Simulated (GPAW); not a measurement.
Runs of GPAW 26.7.0 on AlN. The structure is hexagonal, space group P6_3mc (No. 186). The conventional cell has a = 3.113 Å, b = 3.113 Å, c = 4.981 Å, α = 90.00°, β = 90.00°, γ = 120.00°. Al (site symmetry 3m) is surrounded by 4 N at 1.89 Å. N (site symmetry 3m) is surrounded by 4 Al at 1.89 Å. 

```tsv
task	level	potentials or basis	cell	k mesh	cutoff (eV)	maxiter	band path	band points	optimizer	fmax	grid spacing	other keys	gap on the mesh (eV)	pressure (GPa)	largest force (eV/Å)
band structure	PBE	GPAW PAW data sets (gpaw-data 1.2.1), fd	as given	7 × 7 × 4	-	150	GMKGALHA,LM,KH	60	-	-	0.2 Å	-	4.25	-	-
relaxation of cell and atoms	PBEsol+D4	PAW data sets generated in the run's folder for this functional, pw	relaxed	7 × 7 × 4	800	150	-	-	FIRE	0.02 eV/Å	-	-	4.19	-0.2	0.02
single point	PBE	GPAW PAW data sets (gpaw-data 1.2.1), pw	as given	8 × 8 × 5	600	80	-	-	-	-	-	-	4.20	(b)	(a)
phonons	rSCAN	GPAW PAW data sets (gpaw-data 1.2.1), pw	relaxed	7 × 7 × 4	680	75	-	-	-	-	-	several, not listed	5.06	0.0	-
```

Alike in all rows: no spin polarisation; smearing fermi-dirac 0.05 eV.

Question: Fill in the values left out.

Answer: (a) 0.13; (b) -1.6.

Caveats: the cutoff is short for stress and forces, so pressures can be off by a GPa or more (some runs); the real-space grid adds noise to forces (some runs); the forces don't sum to zero, a sign of grid noise (some runs); the real-space grid changes only in steps as the cell moves (some runs); the LO-TO splitting is left out (some runs); the PAW data sets were made with another functional, which shifts forces and pressure a little (some runs).

Wall-clock times: PBE single point (4 atoms), 21 s; PBE band structure (4 atoms), 75 s; PBEsol+D4 cell relaxation (4 atoms), 5.5 min; rSCAN phonon run, 11 min. They ran on one thread of Arm Neoverse V1 or Arm Neoverse V2. The times give a sense of scale, and aren't a controlled comparison. The hosts were shared with other jobs, which can slow a run.
